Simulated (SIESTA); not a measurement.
## CdS (Greenockite) in SIESTA: the effect of strain zz

The system is CdS (Greenockite).

```xyz
4
Lattice="4.1500 0.0000 0.0000 -2.0750 3.5940 0.0000 0.0000 0.0000 6.4675" Properties=species:S:1:pos:R:3 pbc="T T T"
Cd    2.0750    1.1980    3.2338
Cd    0.0000    2.3960    0.0000
S     2.0750    1.1980    5.6591
S     0.0000    2.3960    2.4253
```

The cell isn't the ideal one: cell strained along z.

Alike in all runs:

* Program: SIESTA 5.4.2
* Task: single point
* Functional: PBE
* Potentials or basis: PseudoDojo 0.4 standard (PBE files)
* Basis: DZP (energy shift 0.003 Ry; two zetas on semicore shells)
* Grid cutoff: 800 Ry
* Energy shift: 0.003 Ry
* k mesh: 7 × 7 × 4
* Occupations: fermi-dirac, width 0.05 eV
* Spin: no spin polarisation

| strain zz | gap on the mesh (eV) | pressure (GPa) | largest force (eV/Å) |
| --- | --- | --- | --- |
| -0.04 | 1.50 | 5.6 | 0.59 |
| -0.02 | 1.47 | 3.8 | 0.29 |
| -0.01 | 1.44 | 3.0 | 0.18 |
| 0 | 1.39 | 2.3 | 0.07 |
| 0.01 | 1.35 | 1.7 | 0.01 |
| 0.02 | 1.31 | 1.1 | 0.08 |
| 0.04 | ? | ? | ? |

Question: What does the run with strain zz 0.04 give?

Answer: gap on the mesh 1.23 eV; pressure 0.0 GPa; largest force 0.18 eV/Å.

Worked out: A parabola through the other rows of the gap on the mesh, of slope -6.75 eV per unit of strain zz there, extrapolates to 1.18 eV, against the run's 1.23. A parabola through the other rows of the pressure, of slope -36.6 GPa per unit of strain zz there, extrapolates to 0.2 GPa, against the run's 0.0. A parabola through the other rows of the largest force, of slope 9.3 eV/Å per unit of strain zz there, extrapolates to 0.16 eV/Å, against the run's 0.18.

Caveats: an odd mesh through Γ misses points on the zone boundary, where band edges often lie; the basis of atomic orbitals isn't converged, which shifts pressures, moduli and gaps.

Timing: 7 timed runs behind this (PBE single point; inputs of 4 atoms) took 30 to 33 s of wall time each (median 32 s), on one thread of Intel Xeon 6975P-C (Granite Rapids). The hosts were shared, so the times are rough.
